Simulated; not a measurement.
**Calculated ¹¹⁹Sn Mössbauer parameters for LiSn₂P₃O₁₂**

Cell: a Materials Project structure (computed, not necessarily an observed phase), atoms as given.

Space group R-3c:H (No. 167); a = 8.6588, c = 21.3156 Å, γ = 120.00°.

| site | Wyckoff | site symmetry | x | y | z |
| --- | --- | --- | --- | --- | --- |
| Li | 6b | -3. | 0.0000 | 0.0000 | 0.5000 |
| Sn | 12c | 3. | 0.0000 | 0.0000 | 0.6420 |
| P | 18e | .2 | 0.3721 | 0.0387 | 0.0833 |
| O13 | 36f | 1 | 0.8029 | 0.8021 | 0.8091 |
| O14 | 36f | 1 | 0.9807 | 0.1670 | 0.0790 |

One atom of each set is listed; the run and its k-mesh use a cell of 36 atoms with edges of 8.69, 8.69, 8.69 Å.

Method: Kohn–Sham DFT, r2SCAN, plane waves and PAW, scalar-relativistic, 500 eV cutoff, Γ-centred 3×3×3 k-points, Fermi–Dirac smearing 0.02 eV.

Isomer shifts (against SnO₂) follow from the electron density at the nucleus, δ = α(ρ − ρ₀), with α = 0.093 mm s⁻¹ a₀³ and ρ₀ = 183072.84 a₀⁻³ from a line fitted to 8 measured compounds at this level of theory (rms miss 0.14 mm/s). ΔE_Q = ½eQV_zz(1 + η²/3)^½ with Q = -0.132 b for the 23.9 keV state.

(1) Where do the absorption lines lie?

## Answers

(1) Sn (4 atoms a cell): δ = -0.39, |ΔE_Q| = 0.02 mm/s, a doublet too narrow to resolve, seen as one line at -0.39 mm/s.

The largest force is 0.3 eV/Å, so the atoms aren't at the calculated equilibrium and relaxing them would move these values. Without spin–orbit coupling (the program notes it for Sn) the gradients can shift by some per cent, and by up to a factor of two, as the program warns. With these PAW files V_zz is typically within 2 to 3 % of all-electron values, but misses above 10 % occur on Sn.

The run behind this (36 atoms in its input) took 94 s of wall time on one thread of Arm Neoverse V2. The command was `dft run input.yaml --threads 1 --pin off --max-ram 2560MiB --backend cpu --events-out ev --progress --plain --runs-dir out`. The host was shared, so the time is rough. The program was a development build.
